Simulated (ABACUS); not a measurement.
Runs of ABACUS 3.10.1 on ZrO2. It takes space group Fm-3m (No. 225, cubic). The conventional cell has a = 5.090 Å, b = 5.090 Å, c = 5.090 Å, α = 90.00°, β = 90.00°, γ = 90.00°. Zr (site symmetry m-3m) has 8 O at 2.20 Å as nearest neighbours. O (site symmetry -43m) is surrounded by 4 Zr at 2.20 Å. Measurements of this composition are mostly on another form, of space group No. 14.

```csv
cell,gap on the mesh (eV),pressure (GPa)
relaxed to 10 GPa,3.44,10.0
relaxed to 5 GPa,(a),5.0
relaxed,3.33,0.0
relaxed to 30 GPa,(b),29.9
relaxed to 20 GPa,3.53,19.9
```

Alike in all rows: task relaxation of cell and atoms; level PBE; potentials or basis PseudoDojo NC SR 0.4.1 PBE standard, plane waves; no spin polarisation; k mesh 6 × 6 × 6; cutoff (eV) 1143; smearing fermi-dirac 0.05 eV.

Question: Fill in the values left out.

Answer: (a) 3.39; (b) 3.61.

A k mesh can miss the band edges, and the runs leave out spin-orbit coupling on Zr.

Timing: 5 timed runs behind this (PBE cell relaxation; inputs of 3 atoms) took 7.6 to 34 s of wall time each (median 9.6 s), on 4 MPI ranks of Intel Xeon 6975P-C (Granite Rapids). Launch command: `OMP_NUM_THREADS=1 mpirun -np 4 abacus > log`. The hosts were shared, so the times are rough.
